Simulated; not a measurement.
Crystal: CaHBr.

```
CELL_PARAMETERS angstrom
3.85800 0.00000 0.00000
0.00000 3.85800 0.00000
0.00000 0.00000 7.91100
ATOMIC_POSITIONS crystal
Br 0.50000 0.00000 0.33000
Br 0.00000 0.50000 0.67000
Ca 0.50000 0.00000 0.86000
Ca 0.00000 0.50000 0.14000
H 0.50000 0.50000 0.00000
H 0.00000 0.00000 0.00000
```

Base run:

| Item | Value |
| --- | --- |
| Program | unnamed code |
| Functional | r2SCAN |
| Potentials or basis | all-electron LAPW, scalar-relativistic |
| Cutoff | 177 eV (chosen from the basis error) |
| Basis error allowed | 0.002 eV/atom |
| k mesh | 7 × 7 × 4 |
| Occupations | fermi-dirac, width 0.05 eV |
| Spin | no spin polarisation |

Its results: band gap on the k mesh 4.37 eV, indirect (least direct gap 4.71 eV); pressure 0.7 GPa; largest force 1.247 eV/Å.

**Question.** The run is repeated on the same cell with these changes: functional from r2SCAN to PBEsol. What comes out?

**Answer.** Band gap on the k mesh 3.68 eV, indirect (least direct gap 3.93 eV); pressure -0.7 GPa; largest force 1.139 eV/Å.

r2SCAN gives the wider gap, since meta-GGAs in the generalised Kohn-Sham scheme recover part of the derivative discontinuity.

Caveats: the mesh misses the band edges, which the band path finds closer together; forces of over 1 eV/Å show positions far from the minimum, so gaps and moduli don't describe the material at rest.

Wall times with 6 atoms in the input: PBEsol band structure, 8.5 s; r2SCAN band structure, 8.7 s. They ran on 4 threads of Intel Xeon 6975P-C (Granite Rapids). Launch command: `dft run input.yaml --threads 4 --pin off --max-ram 12288MiB --backend cpu --events-out ev --progress --plain --runs-dir out`. The times give a sense of scale, and aren't a controlled comparison. The hosts were shared, so the times are rough. The program was a development build.
